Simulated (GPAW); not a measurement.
Crystal: ScAl.

```xyz
2
Lattice="3.3703 0.0000 0.0000 0.0000 3.3703 0.0000 0.0000 0.0000 3.3703" Properties=species:S:1:pos:R:3 pbc="T T T"
Sc    1.6852    1.6852    1.6852
Al    0.0000    0.0000    0.0000
```

The cell comes from a database or a generator and needn't be the stable form of this composition.

Base run:

| Quantity | Value |
| --- | --- |
| Program | GPAW 26.7.0 |
| Functional | PBEsol |
| Potentials or basis | PAW data sets generated in the run's folder for this functional |
| Cutoff | 600 eV |
| Basis | pw |
| k mesh | 8 × 8 × 8 |
| Occupations | gaussian, width 0.02 eV |
| Spin | no spin polarisation |

Its results: band gap on the k mesh none (metal or under the smearing width); pressure -1.8 GPa.

**Question.** The run is repeated on the same cell with these changes: functional from PBEsol to PBE; potentials or basis from PAW data sets generated in the run's folder for this functional to GPAW PAW data sets (gpaw-data 1.2.1). What comes out?

**Answer.** Band gap on the k mesh none (metal or under the smearing width); pressure 0.4 GPa.

Wall-clock times with 2 atoms in the input: PBE single point, 11 s; PBEsol single point, 13 s. They ran on one thread of Arm Neoverse V1. The times give a sense of scale, and aren't a controlled comparison. The hosts were shared, so the times are rough.
